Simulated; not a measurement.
# TiPd2 under changes of volume

One of the cells (15.687 Å³/atom); the others are scaled copies at fixed shape and fractional positions:

```
CELL_PARAMETERS angstrom
-1.63740 1.63740 4.38823
1.63740 -1.63740 4.38823
1.63740 1.63740 -4.38823
ATOMIC_POSITIONS crystal
Pd 0.34314 0.34314 0.00000
Pd 0.65687 0.65687 0.00000
Ti 0.00000 0.00000 0.00000
```

The cell comes from a database or a generator and needn't be the stable form of this composition.

- Program: an electronic-structure code
- Functional: PBEsol
- Potentials or basis: built-in PAW
- Cutoff: 420 eV (not typed: the program's choice for these potentials)
- k mesh: 11 × 11 × 11
- Occupations: fermi-dirac, width 0.05 eV
- Spin: no spin polarisation

```tsv
volume (Å³/atom)	energy over the lowest point (meV/atom)	pressure (GPa)	largest force (eV/Å)
14.746	0.33	2.2	0.099
15.059	0.00	-1.7	0.036
15.373	6.94	-5.2	0.023
15.687	20.32	-8.3	0.079
16.001	39.39	-11.0	0.131
16.314	?	?	?
16.628	92.00	-15.6	0.227
```

Question: What does the run at 16.314 Å³/atom give?

Answer: Energy over the lowest point 63.48 meV/atom; pressure -13.5 GPa; largest force 0.180 eV/Å.

Worked out: A Birch-Murnaghan fit of order 3 (a polynomial in V^(-2/3)) to the other rows has its minimum at 14.91 Å³/atom with B0 = V·E''(V) = 186 GPa and B' = 4.8 at fixed shape and positions, which overstates the stiffness. It gives 63.43 meV/atom at 16.314 Å³/atom, against the run's 63.48, and -dE/dV = -13.5 GPa, against -13.5.

Energies are extrapolated to zero smearing.

Caveats: the PAW data sets come from PBE, with cores solved anew for the run's functional, which leaves a small shift of forces and pressure.

Time and hardware: 7 timed runs behind this (PBEsol single point; inputs of 3 atoms) needed 4.7 to 10 s of wall time each (median 5.2 s), on one thread of Intel Xeon at 2.3 GHz. Launch command: `dft run input.yaml --threads 1 --pin off --max-ram 3584MiB --backend cpu --events-out ev --progress --plain --runs-dir out`. The hosts were shared, so the times are rough. The program was a development build.
